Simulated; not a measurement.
Input of a run:

File input.yaml:

```yaml
crystal:
  lattice:
    - [2.971, 0.0, 0.0]
    - [0.0, 2.971, 0.0]
    - [0.0, 0.0, 3.825]
  atoms:
    - { symbol: Hg, position: [0.0, 0.0, 0.0] }
    - { symbol: Pt, position: [0.5, 0.5, 0.5] }
hamiltonian:
  xc: pbe
  pseudopotentials: { kind: paw }
kpoints:
  mp_grid: { grid: [9, 9, 7] }
scf:
  occupations: { method: fermi_dirac, width: 0.05 }
output:
  forces: true
  stress: true
  eigenvalues: true
```

Potentials or basis: built-in PAW.

The run is started by

```console
$ dft run input.yaml --threads 2 --pin off --max-ram 5120MiB --backend cpu --events-out ev --progress --plain --runs-dir out
```

Question: What does it give for the pressure?

Answer: 12.1 GPa.

Question: Estimate the band gap on the k mesh.

Answer: None (metal or under the smearing width).

Stress tensor (GPa, compression positive):
```
11.98  0.00  0.00
 0.00 11.98  0.00
 0.00  0.00 12.20
```

Spin-orbit coupling is left out, which matters for the levels of Hg, Pt.

Cost: the PBE single point behind this (2 atoms in its input) took 2.3 s on 2 threads of Intel Xeon at 2.7 GHz, with a peak memory of 0.36 GiB. The host was shared, and the program was a development build.
